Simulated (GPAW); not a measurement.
The system is SiNi3.

```xyz
4
Lattice="3.5420 0.0000 0.0000 0.0000 3.5420 0.0000 0.0000 0.0000 3.5420" Properties=species:S:1:pos:R:3 pbc="T T T"
Ni    1.7710    1.7710    0.0000
Ni    1.7710    0.0000    1.7710
Ni    0.0000    1.7710    1.7710
Si    0.0000    0.0000    0.0000
```

```yaml
Program: GPAW 26.7.0
Task: relaxation of cell and atoms
Functional: PBEsol
Dispersion: D4
Potentials_or_basis: PAW data sets generated in the run's folder for this functional
Cutoff: 600 eV
Basis: pw
k_mesh: 6 × 6 × 6
Occupations: fermi-dirac, width 0.05 eV
Spin: collinear spin, ferromagnetic start
Starting_moments: "[1.0, 1.0, 1.0, 0.0] μB"
```

At the start: pressure -15.6 GPa; volume 11.11 Å³/atom.

**Question.** How do energy, volume and symmetry change on relaxing?

**Answer.** Over 4 steps the energy falls by 40.7 meV/atom and the volume is 10.33 Å³/atom (-7.0 %); space group Pm-3m (No. 221, to 0.05 Å); moment 0.00 μB per cell.

The path:
```tsv
step	energy change (eV)	largest force (eV/Å)	pressure (GPa)	volume (Å³)
1	0.0000	0.0000	-15.57	44.44
2	-0.0465	0.0000	-13.47	43.93
3	-0.1614	0.0000	1.76	41.03
4	-0.1630	0.0000	-0.15	41.33
```

Final structure:
```
CELL_PARAMETERS angstrom
3.45752 0.00000 0.00000
0.00000 3.45752 0.00000
0.00000 0.00000 3.45752
ATOMIC_POSITIONS crystal
Ni 0.50000 0.50000 0.00000
Ni 0.50000 0.00000 0.50000
Ni 0.00000 0.50000 0.50000
Si 0.00000 0.00000 0.00000
```

Caveat: each step starts from the last one's moments, so a moment once lost doesn't come back; the stock nickel data set gives pressures a few GPa off other programs; the real-space grid changes only in steps as the cell moves; pairwise dispersion overbinds metals, which lowers pressure and volume.

The PBEsol+D4 cell relaxation behind this (4 atoms in its input) took 3.4 min (wall time) on one thread of Arm Neoverse V1. The host was shared with other jobs.
